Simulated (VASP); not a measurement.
# ZrO2 (Fm-3m) in VASP: a series of runs

Aim: see how the results for ZrO2 move with the level of theory and the settings. Levels: r2SCAN, r2SCAN+rVV10. Tasks: relaxation of cell and atoms.

Program: VASP 6.6.1. These are calculated values, not measurements. Logs are shortened: lines on timing, memory, paths and dates and some standing lists are left out, and cuts for length are marked.

## 1. Starting point

The structure is cubic, space group Fm-3m (No. 225). The conventional cell has a = 5.090 Å, b = 5.090 Å, c = 5.090 Å, α = 90.00°, β = 90.00°, γ = 90.00°. Around Zr (site symmetry m-3m) lie 8 O at 2.20 Å. Around O (site symmetry -43m) lie 4 Zr at 2.20 Å.

Measurements of this composition are mostly on another form, of space group No. 14.

## 2. Relaxation of cell and atoms, r2SCAN

File INCAR:

```
SYSTEM = ZrO2
ALGO = Normal ; EDIFF = 1E-7
EDIFFG = -0.005 ; ENCUT = 600
IBRION = 2 ; ISIF = 3
ISMEAR = 0 ; LASPH = .True.
LCHARG = .False. ; LMIXTAU = .True.
LREAL = .False. ; LWAVE = .False.
METAGGA = R2SCAN ; NELM = 60
NSW = 90 ; PREC = Accurate
SIGMA = 0.02
```

File KPOINTS:

```
k-points
0
Gamma
  8 8 8
  0 0 0
```

File POSCAR:

```
ZrO2
1.0
    0.0000000000      2.5450727100      2.5450727100
    2.5450727100      0.0000000000      2.5450727100
    2.5450727100      2.5450727100      0.0000000000
Zr O
1 2
Direct
    0.0000000000      0.0000000000      0.0000000000
    0.2500000000      0.2500000000      0.2500000000
    0.7500000000      0.7500000000      0.7500000000
```

Potentials or basis: VASP PAW PBE potentials, release 64 (Zr_sv, O).

Launch:

```
> cat potpaw_PBE.64/Zr_sv/POTCAR potpaw_PBE.64/O/POTCAR > POTCAR
> mpirun -np 1 vasp_std > vasp.out
```

OUTCAR:

```text
SYSTEM = ZrO2
   EDIFF = 1E-7
   EDIFFG = -0.005
   ENCUT = 600
   IBRION = 2
   ISIF = 3
   ISMEAR = 0
   LASPH = .True.
   LREAL = .False.
   METAGGA = R2SCAN
   NELM = 60
   NSW = 90
   PREC = Accurate

 ion  position               nearest neighbor table
   1  0.000  0.000  0.000-   3 2.20   3 2.20   3 2.20   2 2.20   3 2.20   2 2.20   2 2.20   2 2.20

   2  0.250  0.250  0.250-   1 2.20   1 2.20   1 2.20   1 2.20
   3  0.750  0.750  0.750-   1 2.20   1 2.20   1 2.20   1 2.20

  LATTYP: Found a face centered cubic cell.
 ALAT       =     5.0901454200

  Lattice vectors:

 A1 = (   0.0000000000,   2.5450727100,   2.5450727100)
 A2 = (   2.5450727100,   0.0000000000,   2.5450727100)
 A3 = (   2.5450727100,   2.5450727100,   0.0000000000)

Analysis of symmetry for initial positions (statically):
=====================================================================
 Subroutine PRICEL returns:
 Original cell was already a primitive cell.

 Routine SETGRP: Setting up the symmetry group for a
 face centered cubic supercell.

 Subroutine GETGRP returns: Found 48 space group operations
 (whereof 48 operations were pure point group operations)
 out of a pool of 48 trial point group operations.

The static configuration has the point symmetry O_h .

Analysis of symmetry for dynamics (positions and initial velocities):
=====================================================================
 Subroutine PRICEL returns:
 Original cell was already a primitive cell.

 Routine SETGRP: Setting up the symmetry group for a
 face centered cubic supercell.

 Subroutine GETGRP returns: Found 48 space group operations
 (whereof 48 operations were pure point group operations)
 out of a pool of 48 trial point group operations.

The dynamic configuration has the point symmetry O_h .

 Subroutine INISYM returns: Found 48 space group operations
 (whereof 48 operations are pure point group operations),
 and found     1 'primitive' translations

----------------------------------------------------------------------------------------

                                     Primitive cell

  volume of cell :      32.9709

  direct lattice vectors                    reciprocal lattice vectors
     0.000000000  2.545072710  2.545072710    -0.196458041  0.196458041  0.196458041
     2.545072710  0.000000000  2.545072710     0.196458041 -0.196458041  0.196458041
     2.545072710  2.545072710  0.000000000     0.196458041  0.196458041 -0.196458041

  length of vectors
     3.599276344  3.599276344  3.599276344     0.340275309  0.340275309  0.340275309

  position of ions in fractional coordinates (direct lattice)
     0.000000000  0.000000000  0.000000000
     0.250000000  0.250000000  0.250000000
     0.750000000  0.750000000  0.750000000

  ion indices of the primitive-cell ions
   primitive index   ion index
                 1           1
                 2           2
                 3           3

----------------------------------------------------------------------------------------

 KPOINTS: k-points

Automatic generation of k-mesh.
 Grid dimensions read from file:
 generate k-points for:    8    8    8

 Generating k-lattice:

  Cartesian coordinates                     Fractional coordinates (reciprocal lattice)
    -0.024557255  0.024557255  0.024557255     0.125000000  0.000000000  0.000000000
     0.024557255 -0.024557255  0.024557255     0.000000000  0.125000000  0.000000000
     0.024557255  0.024557255 -0.024557255     0.000000000  0.000000000  0.125000000

  Length of vectors
     0.042534414  0.042534414  0.042534414

  Shift w.r.t. Gamma in fractional coordinates (k-lattice)
     0.000000000  0.000000000  0.000000000

 Subroutine IBZKPT returns following result:
 ===========================================

 Found     29 irreducible k-points:

 Following reciprocal coordinates:
            Coordinates               Weight
  0.000000  0.000000  0.000000      1.000000
  0.125000  0.000000  0.000000      8.000000
  0.250000  0.000000  0.000000      8.000000
  0.375000  0.000000  0.000000      8.000000
  0.500000  0.000000  0.000000      4.000000
  0.125000  0.125000  0.000000      6.000000
[... 16 lines left out ...]
  0.500000  0.250000  0.125000     48.000000
 -0.375000  0.250000  0.125000     24.000000
 [... further k-points ...]
   k-points           NKPTS =     29   k-points in BZ     NKDIM =     29   number of bands    NBANDS=     16
   number of dos      NEDOS =    301   number of ions     NIONS =      3
   total plane-waves  NPLWV =  27000
   dimension x,y,z NGX =    30 NGY =   30 NGZ =   30
   dimension x,y,z NGXF=    60 NGYF=   60 NGZF=   60
   ions per type =               1   2
   NGX,Y,Z   is equivalent  to a cutoff of  13.86, 13.86, 13.86 a.u.
   NGXF,Y,Z  is equivalent  to a cutoff of  27.71, 27.71, 27.71 a.u.
 SYSTEM =  ZrO2
   PREC   = accura    normal or accurate (medium, high low for compatibility)
   ISTART =      0    job   : 0-new  1-cont  2-samecut
   ICHARG =      2    charge: 1-file 2-atom 10-const
   ISPIN  =      1    spin polarized calculation?
   LNONCOLLINEAR =      F non collinear calculations
   LSORBIT =      F    spin-orbit coupling
   LASPH  =      T    aspherical Exc in radial PAW
   ENCUT  =  600.0 eV  44.10 Ry    6.64 a.u.   7.19  7.19  7.19*2*pi/ulx,y,z
   NELM   =     60;   NELMIN=  2; NELMDL= -5     # of ELM steps
   EDIFF  = 0.1E-06   stopping-criterion for ELM
   LREAL  =      F    real-space projection
   EDIFFG = -.5E-02   stopping-criterion for IOM
   NSW    =     90    number of steps for IOM
   IBRION =      2    ionic relax: 0-MD 1-quasi-New 2-CG
   NFREE  =      1    steps in history (QN), initial steepest desc. (CG)
   ISIF   =      3    stress and relaxation
   ISYM   =      2    0-nonsym 1-usesym 2-fastsym
   POTIM  = 0.5000    time-step for ionic-motion
   TEBEG  =    0.0;   TEEND  =   0.0 temperature during run
   PSTRESS=    0.0 pullay stress
   NELECT =      24.0000    total number of electrons
   NUPDOWN=      -1.0000    fix difference up-down
   EMIN   =  10.00;   EMAX   =-10.00  energy-range for DOS
   EFERMI =   0.00;   METHOD = LEGACY
   ISMEAR =     0;   SIGMA  =   0.02  broadening in eV -4-tet -1-fermi 0-gaus
   EFERMI_NEDOS =   21; number of points for ismear=-14 and -15
   IALGO  =     38    algorithm
   IMIX   =      4    mixing-type and parameters
     AMIX     =   0.40;   BMIX     =  1.00
     AMIX_MAG =   1.60;   BMIX_MAG =  1.00
  volume/ion in A,a.u.               =      10.99        74.17
  Fermi-wavevector in a.u.,A,eV,Ry     =   1.472657  2.782919 29.507224  2.168720
  Thomas-Fermi vector in A             =   2.587645
   LORBIT       =      0    0 simple, 1 ext, 2 COOP (PROOUT), +10 PAW based schemes
   METAGGA = R2SCAN    functional components
   LHFCALC =     F    Hartree Fock is set to
   AEXX    =    0.0000 exact exchange contribution
   IVDW    =     0    specifies the selected vdW correction
   LEPSILON=     F    determine dielectric tensor
   LRPA    =     F    only Hartree local field effects (RPA)
 conjugate gradient relaxation of ions
 non-spin polarized calculation
 Gauss-broadening in eV      SIGMA  =   0.02
  energy-cutoff  :      600.00
  volume of cell :       32.97
 maximum number of plane-waves:      1124
 NGX is ok and might be reduce to    30
   NGX = 15   NGY = 15   NGZ = 15

 number of electron      23.9999995 magnetization

 Free energy of the ion-electron system (eV)
  ---------------------------------------------------
  ext. energy  EPLUGINS =         0.00000000
  ---------------------------------------------------
  free energy    TOTEN  =       -45.86164105 eV

  energy without entropy =      -45.86164105  energy(sigma->0) =      -45.86164105

 E-fermi :   7.0312     XC(G=0): -12.5321

 val. band max:        6.9118697042   @ k =   0.5000   0.5000   0.0000
 cond. band min:      10.7836785265   @ k =   0.0000   0.0000   0.0000
 fundamental gap:      3.8718088223
 Fermi energy:         7.0312073767

 k-point     1 :       0.0000    0.0000    0.0000
  band No.  band energies     occupation
      1     -42.6764      2.00000
      2     -19.7704      2.00000
      3     -19.7704      2.00000
      4     -19.7704      2.00000
      5     -12.2822      2.00000
      6      -9.7519      2.00000
[... 8 lines left out ...]
     15      14.0893      0.00000
     16      16.8834      0.00000

 k-point     2 :       0.1250    0.0000    0.0000
  band No.  band energies     occupation
      1     -42.6693      2.00000
      2     -19.8896      2.00000
      3     -19.7809      2.00000
      4     -19.7809      2.00000
      5     -12.0589      2.00000
      6      -9.9042      2.00000
[... 8 lines left out ...]
     15      14.5445      0.00000
     16      16.3593      0.00000

 k-point     3 :       0.2500    0.0000    0.0000
  band No.  band energies     occupation
      1     -42.6521      2.00000
      2     -20.1566      2.00000
      3     -19.8060      2.00000
      4     -19.8060      2.00000
      5     -11.5855      2.00000
      6     -10.1729      2.00000
[... 8 lines left out ...]
     15      14.2522      0.00000
     16      16.2094      0.00000

 k-point     4 :       0.3750    0.0000    0.0000
  band No.  band energies     occupation
      1     -42.6348      2.00000
      2     -20.3998      2.00000
      3     -19.8309      2.00000
      4     -19.8309      2.00000
      5     -11.3350      2.00000
      6     -10.1731      2.00000
[... 8 lines left out ...]
     15      13.5906      0.00000
     16      15.9822      0.00000
[... 324 lines left out ...]
 k-point    22 :       0.3750    0.2500    0.1250
  band No.  band energies     occupation
      1     -42.6392      2.00000
      2     -20.2419      2.00000
      3     -19.9212      2.00000
      4     -19.8390      2.00000
      5     -11.1458      2.00000
      6     -10.4251      2.00000
[... 8 lines left out ...]
     15      14.5086      0.00000
     16      14.9417      0.00000

 k-point    23 :       0.5000    0.2500    0.1250
  band No.  band energies     occupation
      1     -42.6253      2.00000
      2     -20.3549      2.00000
      3     -20.0200      2.00000
      4     -19.8673      2.00000
      5     -10.9045      2.00000
      6     -10.4277      2.00000
[... 8 lines left out ...]
     15      13.8962      0.00000
     16      14.7660      0.00000

 k-point    24 :      -0.3750    0.2500    0.1250
  band No.  band energies     occupation
      1     -42.6196      2.00000
      2     -20.3964      2.00000
      3     -20.0623      2.00000
      4     -19.8811      2.00000
      5     -10.9265      2.00000
      6     -10.2951      2.00000
[... 8 lines left out ...]
     15      13.5941      0.00000
     16      14.7964      0.00000

 [... further k-points ...]

------------------------ aborting loop because EDIFF is reached ----------------------------------------

  FORCE on cell =-STRESS in cart. coord.  units (eV):
  Direction    XX          YY          ZZ          XY          YZ          ZX
  --------------------------------------------------------------------------------------
  -------------------------------------------------------------------------------------
  Total       -0.0014954     -0.0014954     -0.0014954      0.0000000      0.0000000      0.0000000
  in kB       -0.0726668     -0.0726668     -0.0726668      0.0000000      0.0000000      0.0000000
  external PRESSURE =      -0.0726668 kB  Pullay stress =       0.0000000 kB

 VOLUME and BASIS-vectors are now :
 -----------------------------------------------------------------------------
  energy-cutoff  :      600.00
  volume of cell :       32.97
      direct lattice vectors                 reciprocal lattice vectors
     0.000000000  2.545072710  2.545072710    -0.196458041  0.196458041  0.196458041
     2.545072710  0.000000000  2.545072710     0.196458041 -0.196458041  0.196458041
     2.545072710  2.545072710  0.000000000     0.196458041  0.196458041 -0.196458041

 POSITION                                       TOTAL-FORCE (eV/Angst)
 -----------------------------------------------------------------------------------
      0.00000      0.00000      0.00000         0.000000      0.000000      0.000000
      1.27254      1.27254      1.27254         0.000000     -0.000000      0.000000
      3.81761      3.81761      3.81761        -0.000000      0.000000     -0.000000
 -----------------------------------------------------------------------------------
    total drift:                                0.000000     -0.000000      0.000000

  FREE ENERGIE OF THE ION-ELECTRON SYSTEM (eV)
  ---------------------------------------------------
  free  energy   TOTEN  =       -45.8616410544 eV

  energy  without entropy=      -45.8616410544  energy(sigma->0) =      -45.86164105

 reached required accuracy - stopping structural energy minimisation
```

Run time: 95 s. Hardware: 1 thread of Intel Xeon Platinum 8375C at 2.90GHz (Ice Lake), shared host; peak memory 0.18 GiB.

What came out:

```
Free energy             : -45.8616 eV
Pressure after relaxing : 0.0 GPa
Band gap on the k mesh  : 3.87 eV, indirect (least direct gap 4.27 eV)
```

Final structure:
```cif
data_structure
_symmetry_space_group_name_H-M 'P 1'
_symmetry_Int_Tables_number 1
_cell_length_a 3.5993
_cell_length_b 3.5993
_cell_length_c 3.5993
_cell_angle_alpha 60.000
_cell_angle_beta 60.000
_cell_angle_gamma 60.000
_cell_volume 32.97
loop_
_atom_site_label
_atom_site_type_symbol
_atom_site_fract_x
_atom_site_fract_y
_atom_site_fract_z
_atom_site_occupancy
Zr1 Zr 0.00000 0.00000 0.00000 1
O1 O 0.25000 0.25000 0.25000 1
O2 O 0.75000 0.75000 0.75000 1
```

Caveat: the relaxation stopped at its first step, so nothing moved; the PAW data sets were made with another functional, which shifts forces and pressure a little.

(Part 1 of 2 ends here.)
